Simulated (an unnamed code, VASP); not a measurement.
**Cross-check of CsH between VASP and the unnamed code**

Aim: how closely do two programs agree when they are given the same cell, functional and k mesh? The cell is taken from a series of runs on this material, whose earlier steps may have relaxed, scaled, displaced or heated it; both programs get it as it stands.

Method: plane waves, with VASP 6.6.1 beside it; PBEsol, in the unnamed code.

## Step 1: Set-up

Symmetry: Fm-3m, No. 225, cubic system. The conventional cell has a = 6.383 Å, b = 6.383 Å, c = 6.383 Å, α = 90.00°, β = 90.00°, γ = 90.00°. Cs has 6 H at 3.19 Å nearest. H has 6 Cs at 3.19 Å nearest. Farther neighbours are not listed.

## Step 2: unnamed code: single point, PBEsol

The unnamed code runs on its default PAW (the set named soft_2) files.

A single point takes one fixed geometry, so differences don't come from the geometry; what else differs is listed under the comparison.

The input, input.yaml:

```yaml
crystal:
  lattice:
    - [0.0, 3.19125442, 3.19125442]
    - [3.19125442, 0.0, 3.19125442]
    - [3.19125442, 3.19125442, 0.0]
  atoms:
    - { symbol: Cs, position: [0.0, 0.0, 0.0] }
    - { symbol: H, position: [0.5, 0.5, 0.5] }
kpoints:
  mp_grid: { grid: [6, 6, 6] }
hamiltonian:
  xc: pbesol
scf:
  occupations: { method: gaussian, width: 0.1 }
output:
  forces: true
  stress: true
  eigenvalues: true
```

Launch:

```bash
$ dft run input.yaml --threads 4 --pin off --max-ram 16384MiB --backend cpu --events-out ev --progress --plain --runs-dir out
```

Numbers of over 12 decimals in the logs are rounded to 6 here.

Output:

```text
Engine: dft, x86_64-unknown-linux-gnu
Pseudopotentials: kind: paw
Pseudopotential: Cs, paw, valence charge 9, recommended cutoff 420 eV (normal), Cs.paw
Pseudopotential: H, paw, valence charge 1, recommended cutoff 420 eV (normal), H.paw
Functional definition: PBEsol
  exchange = pbesol_x
  correlation = pbesol_c
Crystal: 2 atoms, lattice volume = 65.000 Å³
Basis set: ecut = 420 eV, 1243 PW (Γ), exchange–correlation on 64×64×64 points (8 copies of the dense FFT grid, shifted against one another)
Bands: 9, of which v1, the nominal top of the filled ones, is band 5 counted from 1 (4 counted from 0)
Symmetry: 48 space group operations
Space group: Fm-3m (ITA 225), of the structure as read, at distance tolerance 4.0e-5 Å
k-points: 16 of 216
Non-local potential: Cs, projectors of the file, l = 0: 3, l = 1: 2, l = 2: 2, l = 3: 2
Non-local potential: H, projectors of the file, l = 0: 2, l = 1: 1
PAW form: soft (Blöchl's): semilocal exchange-correlation on the pseudo side does not see the compensation charge
PAW frozen core: Cs, regenerated for the run's functional, and the local potential with it (the file was generated under x = pbe(κ = 0.804, μ = 0.219515), c = pbe(β = 0.066725))
PAW one-centre angular grid: Cs, 194 points (default); XC on 64 Gauss nodes
PAW one-centre angular grid: H, 110 points (default); XC on 64 Gauss nodes
Initial density: superposition of atomic densities (neutral atoms: chi_scale 0, normalization atom), corrected by the library's trained network
Initial wavefunctions: pseudopotential atomic-orbital guess
Functional: x = pbesol(κ = 0.804, μ = 0.123457), c = pbesol(β = 0.046)
SCF iter   1: F=—  HF=-5601.796993 eV  |F-HF|=—  |Δ(HF+E_count)|=         —  Δρ=4.34e-3  dr2=1.28e-2  ethr=1.77e-3  ⟨swp⟩=6.2  Hψ=1170  notcnv=0
preconditioner: auto → none  [insulator: Δε(μ)=2.029 eV  Ē_g=11.351 eV  σ=0.100 eV  W_gap=1.00  n_scr=14 (ndim 8)  ℏωp=13.0 eV  f_vac=0.018  D(μ)=0.00/eV (n_scr^D=0)  ε∞_Penn≈2.3]
SCF iter   2: F=—  HF=-5601.792885 eV  |F-HF|=—  |Δ(HF+E_count)|=   4.11e-3  Δρ=8.99e-4  dr2=4.54e-4  ethr=1.28e-4  ⟨swp⟩=1.2  Hψ=276  notcnv=0
SCF iter   3: F=—  HF=-5601.792827 eV  |F-HF|=—  |Δ(HF+E_count)|=   5.80e-5  Δρ=1.96e-4  dr2=1.78e-5  ethr=4.54e-6  ⟨swp⟩=1.9  Hψ=159  notcnv=0
SCF iter   4: F=—  HF=-5601.792833 eV  |F-HF|=—  |Δ(HF+E_count)|=   5.31e-6  Δρ=4.72e-5  dr2=7.65e-7  ethr=1.78e-7  ⟨swp⟩=2.1  Hψ=223  notcnv=0
iter 5 did not close the SCF: its close was put off for the readings that it lacked (scf_convergence_deferred on its scf_iter line)
SCF iter   5: F=-5601.792833 eV  HF=-5601.792833 eV  |F-HF|=1.20e-8  |Δ(HF+E_count)|=   4.17e-7  Δρ=5.96e-6  dr2=1.77e-8  ethr=7.65e-9  ⟨swp⟩=2.6  Hψ=219  notcnv=0
SCF iter   6: F=-5601.792833 eV  HF=-5601.792833 eV  |F-HF|=3.43e-10  |Δ(HF+E_count)|=   6.86e-9  Δρ=5.78e-7  dr2=2.05e-10  ethr=1.77e-10  ⟨swp⟩=2.4  Hψ=507  notcnv=0
SCF 1 converged in 6 iterations: F = -5601.792833 eV  dr2 = 2.05e-10
  greatest PAW one-centre occupation: 0.927 electrons in one spin orbital (limit 2), on the Cs atom at site 0 (counted from 0), in its partial waves of l = 0
SCF converged after 6 iterations
Free energy (F): -5601.792833 eV
Harris-Foulkes:  -5601.792833 eV  (|F-HF|=3.43e-10)
Internal energy: -5601.792833 eV  (E = F + TS)
E sigma→0 (E₀):  -5601.792833 eV
Fermi energy:    4.283892 eV
--- Per-component energies (eV) ---
  E_band       = -61.340424
  E_kinetic    = 154.893408
  E_local      = -266.469609  (includes V_loc(G=0)·N_el)
  E_nonlocal   = 32.390042
  E_hartree    = 88.765661
  E_xc         = -181.403560
  E_vxc        = -137.473362  (∫ρ·V_xc dr)
  E_paw        = -4983.882676  (= ΣΔE_a)
  E_vpaw       = -22.211304  (= ΣTr[D̂ρ^β])
  E_aug_tail   = -0.001056  (compensation charges beyond the density's cutoff)
  E_ewald      = -446.229203
  E_core_change = 0.144160  (= ΣΔE_core)
  E_smearing   = -0.000000  (= −TS)
  E_closure    = -0.000000  (closes the sum)
  Σ components = -5601.792833   (vs F -5601.792833, Δ=0.00e0)
--- Forces (eV/Å), atoms counted from 1 ---
  atom   1  Cs    -0.00000000     0.00000000    -0.00000000
  atom   2  H      0.00000000    -0.00000000    -0.00000000
  max |Σ_I F_I| component: 9.04e-31 eV/Å
--- Stress (GPa, compression-positive) ---
       -0.547255       0.000000      -0.000000
        0.000000      -0.547255      -0.000000
       -0.000000       0.000000      -0.547255
  P = ⅓ Tr σ = -0.5473 GPa (-5.473 kbar)
--- Band table (eV; the first three rows and the last of 16) ---
  k-point 0: bands = ["-18.2348", "-4.6752", "-4.6752", "-4.6752", "1.4384", "8.3480", "8.3480", "8.3480", "9.0117"]
  k-point 1: bands = ["-18.2158", "-4.9120", "-4.6990", "-4.6990", "1.8499", "7.4685", "8.4849", "8.4849", "8.8092"]
  k-point 2: bands = ["-18.1772", "-5.3287", "-4.7456", "-4.7456", "2.6967", "6.0540", "8.1318", "8.1318", "9.3633"]
  k-point 15: bands = ["-18.1329", "-5.2875", "-5.0660", "-4.9810", "2.3588", "6.7571", "7.9066", "8.7028", "11.4468"]
```

Elapsed: 0.39 s, on 4 threads of AMD EPYC 7R43 (Zen 3), shared host; peak memory 0.36 GiB.

The run ends at a pressure of -0.55 GPa.

## Step 3: VASP: single point, PBEsol

The same cell, functional, mesh and smearing now go to VASP, with its own data sets.

Lines of VASP's logs that name or quote its potential files are left out.

The input, INCAR:

```
SYSTEM = CsH
PREC = Accurate
ENCUT = 520
EDIFF = 1E-6
ISMEAR = 0
SIGMA = 0.1
LREAL = .False.
LASPH = .True.
NELM = 80
ALGO = Normal
ISIF = 2
LWAVE = .False.
LCHARG = .False.
GGA = PS
NBANDS = 12
```

The input, POSCAR:

```
CsH
1.0
    0.0000000000      3.1912544200      3.1912544200
    3.1912544200      0.0000000000      3.1912544200
    3.1912544200      3.1912544200      0.0000000000
Cs H
1 1
Direct
    0.0000000000      0.0000000000      0.0000000000
    0.5000000000      0.5000000000      0.5000000000
```

The input, KPOINTS:

```
regular mesh
0
Gamma
  6 6 6
  0 0 0
```

The projector-augmented-wave data sets are Cs_sv and H (PBE family, release 64).

Launch:

```bash
$ mpirun -np 1 vasp_std > vasp.out
```

Output:

```text
[banner, memory and clock lines left out]
POSCAR found type information on POSCAR CsH
 POSCAR found :  2 types and       2 ions
|                                                                             |
|                                                                             |
|     You enforced a specific xc type in the INCAR file but a different       |
|     [... a line on the potential file left out ...]
|     I HOPE YOU KNOW WHAT YOU ARE DOING!                                     |
|                                                                             |

 LDA part: xc-table for (Slater+PW92), standard interpolation
 POSCAR, INCAR and KPOINTS ok, starting setup
 FFT: planning ... GRIDC
 FFT: planning ... GRID_SOFT
 FFT: planning ... GRID
 WAVECAR not read
 entering main loop
N       E                     dE             d eps       ncg     rms          rms(c)
DAV:   1     0.403207034904E+02    0.40321E+02   -0.39674E+03   384   0.678E+02
DAV:   2    -0.187036588569E+01   -0.42191E+02   -0.40151E+02   488   0.108E+02
DAV:   3    -0.528820401873E+01   -0.34178E+01   -0.34104E+01   484   0.331E+01
DAV:   4    -0.531755681005E+01   -0.29353E-01   -0.29351E-01   404   0.346E+00
DAV:   5    -0.531767202787E+01   -0.11522E-03   -0.11522E-03   508   0.228E-01    0.343E+00
DAV:   6    -0.469242146800E+01    0.62525E+00   -0.46684E-01   436   0.267E+00    0.144E+00
DAV:   7    -0.456719753925E+01    0.12522E+00   -0.53309E-01   424   0.250E+00    0.630E-01
DAV:   8    -0.459086622901E+01   -0.23669E-01   -0.65775E-02   428   0.105E+00    0.405E-01
DAV:   9    -0.458289281115E+01    0.79734E-02   -0.13605E-02   444   0.496E-01    0.393E-02
DAV:  10    -0.458310788158E+01   -0.21507E-03   -0.20809E-03   404   0.172E-01    0.193E-02
DAV:  11    -0.458323497058E+01   -0.12709E-03   -0.19311E-04   404   0.634E-02    0.238E-02
DAV:  12    -0.458321188219E+01    0.23088E-04   -0.65260E-05   472   0.339E-02    0.418E-03
DAV:  13    -0.458321276822E+01   -0.88604E-06   -0.79164E-06   412   0.112E-02
   1 F= -.45832128E+01 E0= -.45832128E+01  d E =-.949108E-15
```

OUTCAR, selected parts (step 3):

```text
 ion  position               nearest neighbor table
   1  0.000  0.000  0.000-
   2  0.500  0.500  0.500-

----------------------------------------------------------------------------------------

  volume of cell :      65.0001

  direct lattice vectors                    reciprocal lattice vectors
     0.000000000  3.191254420  3.191254420    -0.156678201  0.156678201  0.156678201
     3.191254420  0.000000000  3.191254420     0.156678201 -0.156678201  0.156678201
     3.191254420  3.191254420  0.000000000     0.156678201  0.156678201 -0.156678201

 Following reciprocal coordinates:
            Coordinates               Weight
  0.000000  0.000000  0.000000      1.000000
  0.166667  0.000000  0.000000      8.000000
  0.333333  0.000000  0.000000      8.000000
  0.500000  0.000000  0.000000      4.000000
  0.166667  0.166667  0.000000      6.000000
  0.333333  0.166667  0.000000     24.000000
  0.500000  0.166667  0.000000     24.000000
 -0.333333  0.166667  0.000000     24.000000
 -0.166667  0.166667  0.000000     12.000000
  0.333333  0.333333  0.000000      6.000000
  0.500000  0.333333  0.000000     24.000000
 -0.333333  0.333333  0.000000     12.000000
  0.500000  0.500000  0.000000      3.000000
  0.500000  0.333333  0.166667     24.000000
 -0.333333  0.333333  0.166667     24.000000
 -0.333333  0.500000  0.166667     12.000000
   k-points           NKPTS =     16   k-points in BZ     NKDIM =     16   number of bands    NBANDS=     12
   number of dos      NEDOS =    301   number of ions     NIONS =      2
   total plane-waves  NPLWV =  46656
   dimension x,y,z NGX =    36 NGY =   36 NGZ =   36
   dimension x,y,z NGXF=    72 NGYF=   72 NGZF=   72
   ions per type =               1   1
   NGX,Y,Z   is equivalent  to a cutoff of  13.26, 13.26, 13.26 a.u.
   NGXF,Y,Z  is equivalent  to a cutoff of  26.52, 26.52, 26.52 a.u.
 SYSTEM =  CsH
   PREC   = accura    normal or accurate (medium, high low for compatibility)
   ISTART =      0    job   : 0-new  1-cont  2-samecut
[...]
band No.  band energies     occupation
      1     -21.4103      2.00000
      2      -7.8531      2.00000
      3      -7.8531      2.00000
      4      -7.8531      2.00000
      5      -1.7357      2.00000
      6       5.1717      0.00000
      7       5.1717      0.00000
      8       5.1717      0.00000
      9       5.8366      0.00000
     10       6.9393      0.00000
     11       6.9393      0.00000
     12       8.8193      0.00000

 k-point     2 :       0.1667    0.0000    0.0000
  band No.  band energies     occupation
      1     -21.3912      2.00000
      2      -8.0899      2.00000
      3      -7.8769      2.00000
      4      -7.8769      2.00000
      5      -1.3232      2.00000
      6       4.3104      0.00000
      7       5.3168      0.00000
      8       5.3168      0.00000
      9       5.6785      0.00000
     10       6.5291      0.00000
     11       6.5291      0.00000
     12       9.9022      0.00000

 k-point     3 :       0.3333    0.0000    0.0000
  band No.  band energies     occupation
      1     -21.3526      2.00000
      2      -8.5065      2.00000
      3      -7.9235      2.00000
      4      -7.9235      2.00000
      5      -0.4718      2.00000
      6       2.8855      0.00000
      7       4.9618      0.00000
      8       4.9618      0.00000
      9       6.2861      0.00000
     10       7.2641      0.00000
     11       7.2641      0.00000
     12      11.4616      0.00000

 k-point     4 :       0.5000    0.0000    0.0000
  band No.  band energies     occupation
      1     -21.3330      2.00000
      2      -8.6939      2.00000
      3      -7.9464      2.00000
      4      -7.9464      2.00000
      5       0.0473      2.00000
      6       2.1789      0.00000
      7       4.7118      0.00000
      8       4.7118      0.00000
      9       7.2457      0.00000
     10       8.3162      0.00000
     11       8.3162      0.00000
     12       9.6505      0.00000

------------------------ aborting loop because EDIFF is reached ----------------------------------------

  FORCE on cell =-STRESS in cart. coord.  units (eV):
  Direction    XX          YY          ZZ          XY          YZ          ZX
  --------------------------------------------------------------------------------------
  augment   -14.07618   -14.07618   -14.07618    -0.00000    -0.00000    -0.00000
  -------------------------------------------------------------------------------------
  Total       -0.2148834     -0.2148834     -0.2148834      0.0000000      0.0000000      0.0000000
  in kB       -5.2966247     -5.2966247     -5.2966247      0.0000000      0.0000000      0.0000000
  external PRESSURE =      -5.2966247 kB  Pullay stress =       0.0000000 kB

 VOLUME and BASIS-vectors are now :
 -----------------------------------------------------------------------------
  energy-cutoff  :      520.00
  volume of cell :       65.00
      direct lattice vectors                 reciprocal lattice vectors
     0.000000000  3.191254420  3.191254420    -0.156678201  0.156678201  0.156678201
     3.191254420  0.000000000  3.191254420     0.156678201 -0.156678201  0.156678201
     3.191254420  3.191254420  0.000000000     0.156678201  0.156678201 -0.156678201

 POSITION                                       TOTAL-FORCE (eV/Angst)
 -----------------------------------------------------------------------------------
      0.00000      0.00000      0.00000         0.000000      0.000000      0.000000
      3.19125      3.19125      3.19125        -0.000000     -0.000000     -0.000000
 -----------------------------------------------------------------------------------
    total drift:                               -0.000000      0.000000      0.000000

  FREE ENERGIE OF THE ION-ELECTRON SYSTEM (eV)
  ---------------------------------------------------
  free  energy   TOTEN  =        -4.5832127682 eV

  energy  without entropy=       -4.5832127682  energy(sigma->0) =       -4.58321277

[... 12 further parts left out ...]
```

The run ends at a pressure of -0.53 GPa.

## Step 4: Differences

Known differences besides the potentials themselves: the cutoff is 420 eV in the unnamed code and 520 eV in VASP; the unnamed code makes its cores anew for this functional, VASP keeps those of its PBE data sets. Total energies have different zeros and are not compared.

The two programs side by side:

| quantity | unnamed code | VASP | difference |
| --- | --- | --- | --- |
| pressure (GPa) | -0.55 | -0.53 | -0.02 |
| gap on the k mesh (eV) | 2.150 | 2.132 | +0.019 |

A gap on the mesh is an upper bound, since the band edges may lie between its points.

## Step 5: Summary of results

```
difference in gap on the k mesh (single point, PBEsol) : 0.019 eV
```

**Reading.** The difference in gap on the k mesh is 0.019 eV (single point, PBEsol), within the 0.08 eV picked in this series as the mark of a large difference. How closely two codes agree says nothing of how well the functional describes the real material.

[Lines on the potential files, build, host, timing and source positions are cut from VASP's logs without a mark.]

[Logs are printed without paths, hosts, clocks, repeated set-up lines and the standing remarks that a program may print on its own settings, such as how far it seeks lower states.]

[Hosts, paths, dates, database ids (printed as entryN), source tags and the programs' standing remarks are cut or masked in the printed files.]

[VASP runs that did not converge can be left out without a line of their own.]
